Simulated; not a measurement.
MnAu, 2 atoms in the cell. The structure is cubic, space group Pm-3m (No. 221). The conventional cell has a = 3.208 Å, b = 3.208 Å, c = 3.208 Å, α = 90.00°, β = 90.00°, γ = 90.00°. Around Au (site symmetry m-3m) lie 8 Mn at 2.78 Å. Mn (site symmetry m-3m) has 8 Au at 2.78 Å as nearest neighbours. The cell comes from a database or a generator and needn't be the stable form of this composition.

| Quantity | Value |
| --- | --- |
| Program | unnamed code |
| Task | single point |
| Functional | RPBE |
| Potentials or basis | all-electron LAPW, scalar-relativistic |
| Cutoff | 252 eV (chosen from the basis error) |
| Basis error allowed | 0.001 eV/atom |
| k mesh | 8 × 8 × 8 |
| Occupations | gaussian, width 0.05 eV |
| Spin | collinear spin, ferromagnetic start |
| Starting moments | [0.0, 4.0] μB |

Potentials or basis: all-electron LAPW, scalar-relativistic.

Command:

```console
$ dft run input.yaml --threads 2 --pin off --max-ram 6144MiB --backend cpu --events-out ev --progress --plain --runs-dir out
```

Hardware: 2 threads of Intel(R) Xeon(R) Processor @ 2.70GHz (shared host).

**Question.** How long does it take, and how much memory?

**Answer.** Run time: 24 s on 2 threads of Intel(R) Xeon(R) Processor @ 2.70GHz, on a shared host, peak memory 0.52 GiB. Counts: scf iterations 11, plane waves 305, k points 35, bands 38.
